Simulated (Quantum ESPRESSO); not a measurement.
# TiS2 in Quantum ESPRESSO: further runs

The runs below take TiS2 through work function, with PBE.

Program: Quantum ESPRESSO 7.5. These are calculated values, not measurements. Logs are shortened: lines on timing, memory, paths and dates and some standing lists are left out, and cuts for length are marked.

## 1. Starting point

The cell holds a slab with vacuum, 6 atoms: a = 3.412 Å, b = 3.412 Å, c = 23.543 Å, α = 90.00°, β = 90.00°, γ = 120.00°.

## 2. Work function, PBE

Input file pw.in:

```
&CONTROL
  calculation = 'scf'
  prefix = 'pwscf'
  outdir = './tmp'
  pseudo_dir = './pseudo'
  tprnfor = .true.
  disk_io = 'low'
/
&SYSTEM
  ibrav = 0
  celldm(1) = 8
  nat = 6
  ntyp = 2
  ecutwfc = 90
  nbnd = 33
  occupations = 'smearing'
  smearing = 'fd'
  degauss = 0.00367493
/
&ELECTRONS
  conv_thr = 6d-09
  electron_maxstep = 150
  mixing_beta = 0.3
  mixing_mode = 'local-TF'
/
ATOMIC_SPECIES
S     32.0600 S.upf
Ti    47.8670 Ti.upf
CELL_PARAMETERS alat
  0.8059683274103  -0.0000000000000   0.0000000000000
 -0.4029841637049   0.6979890461828   0.0000000000000
  0.0000000000000   0.0000000000000   5.5611096611253
ATOMIC_POSITIONS crystal
S      0.6666666667    0.3333333334    0.3185727939
Ti     0.0000000000    0.0000000000    0.3790485293
S      0.3333333333    0.6666666666    0.4395242646
S      0.6666666667    0.3333333334    0.5604757354
Ti     0.0000000000    0.0000000000    0.6209514707
S      0.3333333333    0.6666666666    0.6814272061
K_POINTS automatic
9 9 1 0 0 0
```

Input file pp_density.in:

```
&INPUTPP
  prefix = 'pwscf'
  outdir = './tmp'
  filplot = 'density.dat'
  plot_num = 0
/
&PLOT
  nfile = 1
  filepp(1) = 'density.dat'
  iflag = 3
  output_format = 6
  fileout = 'density.cube'
/
```

Input file pp_potential.in:

```
&INPUTPP
  prefix = 'pwscf'
  outdir = './tmp'
  filplot = 'potential.dat'
  plot_num = 11
/
&PLOT
  nfile = 1
  filepp(1) = 'potential.dat'
  iflag = 3
  output_format = 6
  fileout = 'potential.cube'
/
```

Input file pp_elf.in:

```
&INPUTPP
  prefix = 'pwscf'
  outdir = './tmp'
  filplot = 'elf.dat'
  plot_num = 8
/
&PLOT
  nfile = 1
  filepp(1) = 'elf.dat'
  iflag = 3
  output_format = 6
  fileout = 'elf.cube'
/
```

Potentials or basis: PseudoDojo 0.5 SR PBE standard.

The run is started by

```bash
> OMP_NUM_THREADS=1 mpirun -n 2 pw.x -nk 2 -in pw.in > pw.out
> OMP_NUM_THREADS=1 mpirun -n 1 pp.x -in pp_density.in > pp_density.out
> OMP_NUM_THREADS=1 mpirun -n 1 pp.x -in pp_potential.in > pp_potential.out
> OMP_NUM_THREADS=1 mpirun -n 1 pp.x -in pp_elf.in > pp_elf.out
```

pw.out:

```text
This program is part of the open-source Quantum ESPRESSO suite
     for quantum simulation of materials; please cite
         "P. Giannozzi et al., J. Phys.:Condens. Matter 21 395502 (2009);
         "P. Giannozzi et al., J. Phys.:Condens. Matter 29 465901 (2017);
         "P. Giannozzi et al., J. Chem. Phys. 152 154105 (2020);
     in publications or presentations arising from this work. More details at

     Message from routine setup:
     using ibrav=0 with symmetry is DISCOURAGED, use correct ibrav instead

     K-points division:     npool     =       2
     Subspace diagonalization in iterative solution of the eigenvalue problem:
     a serial algorithm will be used

     G-vector sticks info
     --------------------
     sticks:   dense  smooth     PW     G-vecs:    dense   smooth      PW
     Sum        1039    1039    301               185063   185063   28223

     Using Slab Decomposition

     bravais-lattice index     =            0
     lattice parameter (alat)  =       8.0000  a.u.
     unit-cell volume          =    1601.7621 (a.u.)^3
     number of atoms/cell      =            6
     number of atomic types    =            2
     number of electrons       =        48.00
     number of Kohn-Sham states=           33
     kinetic-energy cutoff     =      90.0000  Ry
     charge density cutoff     =     360.0000  Ry
     scf convergence threshold =      6.0E-09
     mixing beta               =       0.3000
     number of iterations used =            8  local-TF  mixing
     Exchange-correlation= PBE
                           (   1   4   3   4   0   0   0)

     celldm(1)=   8.000000  celldm(2)=   0.000000  celldm(3)=   0.000000
     celldm(4)=   0.000000  celldm(5)=   0.000000  celldm(6)=   0.000000

     crystal axes: (cart. coord. in units of alat)
               a(1) = (   0.805968  -0.000000   0.000000 )
               a(2) = (  -0.402984   0.697989   0.000000 )
               a(3) = (   0.000000   0.000000   5.561110 )

     reciprocal axes: (cart. coord. in units 2 pi/alat)
               b(1) = (  1.240744  0.716344 -0.000000 )
               b(2) = (  0.000000  1.432687 -0.000000 )
               b(3) = ( -0.000000 -0.000000  0.179820 )

     PseudoPot. # 1 for S  read from file:
     S.upf
     Pseudo is Norm-conserving + core correction, Zval =  6.0
     Generated using ONCVPSP code by D. R. Hamann
     Using radial grid of 1148 points,  6 beta functions with:
                l(1) =   0
                l(2) =   0
                l(3) =   1
                l(4) =   1
                l(5) =   2
                l(6) =   2

     PseudoPot. # 2 for Ti read from file:
     Ti.upf
     Pseudo is Norm-conserving + core correction, Zval = 12.0
     Generated using ONCVPSP code by D. R. Hamann
     Using radial grid of 1586 points,  6 beta functions with:
                l(1) =   0
                l(2) =   0
                l(3) =   1
                l(4) =   1
                l(5) =   2
                l(6) =   2

     atomic species   valence    mass     pseudopotential
     S                 6.00    32.06000     S ( 1.00)
     Ti               12.00    47.86700     Ti( 1.00)

     12 Sym. Ops., with inversion, found

   Cartesian axes

     site n.     atom                  positions (alat units)
         1        S      tau(   1) = (   0.4029842   0.2326630   1.7716182  )
         2        Ti     tau(   2) = (   0.0000000   0.0000000   2.1079304  )
         3        S      tau(   3) = (   0.0000000   0.4653260   2.4442426  )
         4        S      tau(   4) = (   0.4029842   0.2326630   3.1168670  )
         5        Ti     tau(   5) = (   0.0000000   0.0000000   3.4531792  )
         6        S      tau(   6) = (   0.0000000   0.4653260   3.7894914  )

     number of k points=    12  Fermi-Dirac smearing, width (Ry)=  0.0037
                       cart. coord. in units 2pi/alat
        k(    1) = (   0.0000000   0.0000000   0.0000000), wk =   0.0246914
        k(    2) = (   0.0000000   0.1591875   0.0000000), wk =   0.1481481
        k(    3) = (   0.0000000   0.3183749   0.0000000), wk =   0.1481481
        k(    4) = (   0.0000000   0.4775624   0.0000000), wk =   0.1481481
        k(    5) = (   0.0000000   0.6367499   0.0000000), wk =   0.1481481
        k(    6) = (   0.1378604   0.2387812   0.0000000), wk =   0.1481481
        k(    7) = (   0.1378604   0.3979687   0.0000000), wk =   0.2962963
        k(    8) = (   0.1378604   0.5571561   0.0000000), wk =   0.2962963
        k(    9) = (   0.1378604   0.7163436   0.0000000), wk =   0.1481481
        k(   10) = (   0.2757208   0.4775624   0.0000000), wk =   0.1481481
        k(   11) = (   0.2757208   0.6367499   0.0000000), wk =   0.2962963
        k(   12) = (   0.4135812   0.7163436   0.0000000), wk =   0.0493827

     Dense  grid:   185063 G-vectors     FFT dimensions: (  40,  40, 270)

     Initial potential from superposition of free atoms

     starting charge      47.9967, renormalised to      48.0000

     negative rho (up, down):  8.149E-06 0.000E+00
     Starting wfcs are   36 randomized atomic wfcs

     Self-consistent Calculation

     iteration #  1     ecut=    90.00 Ry     beta= 0.30
     Davidson diagonalization with overlap
     ethr =  1.00E-02,  avg # of iterations =  2.2

     total energy              =    -326.03018804 Ry
     estimated scf accuracy    <       0.52603082 Ry

     iteration #  2     ecut=    90.00 Ry     beta= 0.30
     Davidson diagonalization with overlap
     ethr =  1.10E-03,  avg # of iterations =  1.4

     total energy              =    -326.00689874 Ry
     estimated scf accuracy    <       0.19539497 Ry

     iteration #  3     ecut=    90.00 Ry     beta= 0.30
     Davidson diagonalization with overlap
     ethr =  4.07E-04,  avg # of iterations =  3.2

     total energy              =    -326.02041829 Ry
     estimated scf accuracy    <       0.07121793 Ry

     iteration #  4     ecut=    90.00 Ry     beta= 0.30
     Davidson diagonalization with overlap
     ethr =  1.48E-04,  avg # of iterations =  2.3

     total energy              =    -326.01272855 Ry
     estimated scf accuracy    <       0.07407713 Ry

     iteration #  5     ecut=    90.00 Ry     beta= 0.30
     Davidson diagonalization with overlap
     ethr =  1.48E-04,  avg # of iterations =  2.2

     total energy              =    -326.01761464 Ry
     estimated scf accuracy    <       0.01048671 Ry

     iteration #  6     ecut=    90.00 Ry     beta= 0.30
     Davidson diagonalization with overlap
     ethr =  2.18E-05,  avg # of iterations =  5.7

     total energy              =    -326.01316129 Ry
     estimated scf accuracy    <       0.07911047 Ry

     iteration #  7     ecut=    90.00 Ry     beta= 0.30
     Davidson diagonalization with overlap
     ethr =  2.18E-05,  avg # of iterations =  4.0
[... 72 lines left out ...]
     iteration # 16     ecut=    90.00 Ry     beta= 0.30
     Davidson diagonalization with overlap
     ethr =  2.21E-09,  avg # of iterations =  1.8

     negative rho (up, down):  4.116E-05 0.000E+00

     total energy              =    -326.02202427 Ry
     estimated scf accuracy    <       0.00000007 Ry

     iteration # 17     ecut=    90.00 Ry     beta= 0.30
     Davidson diagonalization with overlap
     ethr =  1.50E-10,  avg # of iterations =  4.5

     negative rho (up, down):  5.411E-06 0.000E+00

     total energy              =    -326.02202421 Ry
     estimated scf accuracy    <       0.00000017 Ry

     iteration # 18     ecut=    90.00 Ry     beta= 0.30
     Davidson diagonalization with overlap
     ethr =  1.50E-10,  avg # of iterations =  2.4

     negative rho (up, down):  1.103E-06 0.000E+00

     total energy              =    -326.02202423 Ry
     estimated scf accuracy    <       0.00000001 Ry

     iteration # 19     ecut=    90.00 Ry     beta= 0.30
     Davidson diagonalization with overlap
     ethr =  2.76E-11,  avg # of iterations =  2.2

     End of self-consistent calculation

          k = 0.0000 0.0000 0.0000 ( 23127 PWs)   bands (ev):

   -56.8989 -56.8989 -33.1340 -33.1339 -33.0868 -33.0868 -33.0868 -33.0868
   -12.8779 -12.6740 -11.6873 -11.4086  -4.2228  -3.4584  -1.9771  -1.9771
    -1.9541  -1.9541  -1.1021   0.0424   0.7340   0.7340   0.8224   0.8224
     1.2486   1.2486   1.2572   1.2572   1.7920   2.1324   4.3098   4.3098
     4.4582

          k = 0.0000 0.1592 0.0000 ( 23091 PWs)   bands (ev):

   -56.8975 -56.8975 -33.1311 -33.1310 -33.1018 -33.1018 -33.0902 -33.0902
   -12.7360 -12.5344 -11.6328 -11.3708  -4.0631  -3.3246  -2.4471  -2.2658
    -1.9344  -1.9014  -0.6704  -0.3316  -0.2066   0.1813   0.1950   0.2731
     1.4105   1.4243   1.7634   1.7836   2.0392   2.3862   3.9232   4.0078
     4.1916

          k = 0.0000 0.3184 0.0000 ( 23083 PWs)   bands (ev):

   -56.8940 -56.8940 -33.1399 -33.1399 -33.1234 -33.1233 -33.0988 -33.0988
   -12.3459 -12.1541 -11.4880 -11.2745  -3.6777  -3.0971  -3.0107  -2.6694
    -1.8623  -1.8450  -1.8057  -1.6861  -0.4173  -0.3875  -0.2782   0.0731
     1.2149   1.2829   2.1854   2.2288   2.3477   2.6212   3.5842   3.8888
     4.0739

          k = 0.0000 0.4776 0.0000 ( 23097 PWs)   bands (ev):

   -56.8900 -56.8900 -33.1826 -33.1826 -33.1149 -33.1149 -33.1086 -33.1086
   -11.8291 -11.6633 -11.3045 -11.1644  -3.7733  -3.5817  -3.2311  -2.9446
    -2.6787  -2.0925  -1.8844  -1.8028  -0.9261  -0.6565  -0.5240  -0.4169
     0.9658   1.0845   2.2897   2.3287   2.5350   2.7135   3.9780   4.1433
     4.3532

          k = 0.0000 0.6367 0.0000 ( 23132 PWs)   bands (ev):

   -56.8874 -56.8874 -33.2103 -33.2103 -33.1150 -33.1150 -33.1093 -33.1093
   -11.4315 -11.3180 -11.1519 -11.0820  -4.3762  -4.3145  -3.4772  -3.1065
    -2.2145  -1.9861  -1.9678  -1.8738  -1.4032  -0.7741  -0.7009  -0.5436
     0.8244   0.9563   2.2866   2.2949   2.6464   2.6953   4.2380   4.4694
     4.5253

          k = 0.1379 0.2388 0.0000 ( 23131 PWs)   bands (ev):

   -56.8951 -56.8951 -33.1269 -33.1269 -33.1259 -33.1258 -33.0975 -33.0975
   -12.4694 -12.2738 -11.5331 -11.3037  -3.7793  -3.1251  -2.8712  -2.5765
    -1.9401  -1.9255  -1.1880  -1.1685  -0.5277  -0.4837  -0.3532   0.1835
     1.5088   1.5734   1.9580   1.9812   2.3339   2.6149   3.7060   3.9584
     3.9672
[... 19 lines left out ...]
   -56.8867 -56.8867 -33.2091 -33.2091 -33.1254 -33.1254 -33.1079 -33.1078
   -11.3216 -11.2299 -11.1074 -11.0605  -4.3368  -4.3018  -3.4690  -3.1503
    -2.0841  -2.0825  -2.0238  -1.9645  -1.3714  -1.3187  -1.1246  -0.9049
     1.1926   1.3465   2.3109   2.3176   2.5939   2.6254   4.0035   4.1255
     4.5297

          k = 0.2757 0.4776 0.0000 ( 23094 PWs)   bands (ev):

   -56.8883 -56.8883 -33.1845 -33.1845 -33.1300 -33.1300 -33.1110 -33.1110
   -11.5760 -11.4265 -11.2186 -11.1216  -3.5941  -3.4896  -3.3368  -3.2489
    -2.4300  -2.1453  -2.0119  -1.8998  -1.7800  -1.7087  -0.8166  -0.7687
     1.6827   1.7406   2.1153   2.3360   2.5305   2.5348   3.5170   3.6634
     4.4567

          k = 0.2757 0.6367 0.0000 ( 23080 PWs)   bands (ev):

   -56.8863 -56.8863 -33.1940 -33.1940 -33.1465 -33.1465 -33.1070 -33.1069
   -11.2525 -11.1538 -11.0911 -11.0678  -3.8899  -3.8583  -3.4727  -3.2597
    -2.5347  -2.4447  -2.0373  -1.9780  -1.8459  -1.5763  -1.3332  -1.1785
     1.7043   1.8138   2.2745   2.4123   2.4454   2.5037   3.6761   3.8353
     4.3583

          k = 0.4136 0.7163 0.0000 ( 23100 PWs)   bands (ev):

   -56.8856 -56.8856 -33.1748 -33.1748 -33.1748 -33.1748 -33.1055 -33.1055
   -11.1109 -11.1109 -11.0338 -11.0338  -3.5133  -3.5133  -3.3871  -3.3104
    -3.3104  -3.1432  -2.0282  -1.7315  -1.7315  -1.7010  -1.5087  -1.5087
     1.9268   1.9360   2.3133   2.3133   2.4755   2.4755   3.8714   3.8714
     4.2122

     the Fermi energy is     0.7777 ev

!    total energy              =    -326.02202423 Ry
     estimated scf accuracy    <          1.1E-09 Ry
     smearing contrib. (-TS)   =      -0.00068281 Ry
     internal energy E=F+TS    =    -326.02134142 Ry

     The total energy is F=E-TS. E is the sum of the following terms:
     one-electron contribution =   -1952.21494220 Ry
     hartree contribution      =     979.50443381 Ry
     xc contribution           =     -59.95018904 Ry
     ewald contribution        =     706.63935601 Ry

     convergence has been achieved in  19 iterations

     Forces acting on atoms (cartesian axes, Ry/au):

     atom    1 type  1   force =     0.00000000   -0.00000000    0.00042447
     atom    2 type  2   force =     0.00000000    0.00000000   -0.00000240
     atom    3 type  1   force =     0.00000000    0.00000000   -0.00595176
     atom    4 type  1   force =     0.00000000   -0.00000000    0.00595176
     atom    5 type  2   force =    -0.00000000   -0.00000000    0.00000240
     atom    6 type  1   force =     0.00000000    0.00000000   -0.00042447

     Total force =     0.008438     Total SCF correction =     0.000054

=------------------------------------------------------------------------------=
   JOB DONE.
=------------------------------------------------------------------------------=
```

Run time: 2.7 min. Hardware: 2 MPI ranks of Intel Xeon Platinum 8488C (Sapphire Rapids), shared host; peak memory 0.78 GiB.

Results:

| Property | Result |
| --- | --- |
| Free energy | -4435.7556 eV |
| Largest force | 0.153 eV/Å |
| Band gap on the k mesh | none (metal or under the smearing width) |
| Work function of the upper face | 5.82 eV |
| Work function of the lower face | 5.82 eV |

Forces on the atoms (eV/Å):
```
S    0.000  0.000  0.011
Ti   0.000  0.000  0.000
S    0.000  0.000 -0.153
S    0.000  0.000  0.153
Ti   0.000  0.000  0.000
S    0.000  0.000 -0.011
```

Levels at points of the mesh, in eV from the Fermi level:
| k point | band 22 | band 23 | band 24 | band 25 | band 26 | band 27 |
| --- | --- | --- | --- | --- | --- | --- |
| (0.00, 0.00, 0.00) | -0.04 | 0.04 | 0.04 | 0.47 | 0.47 | 0.48 |

[end of part 1 of 2]
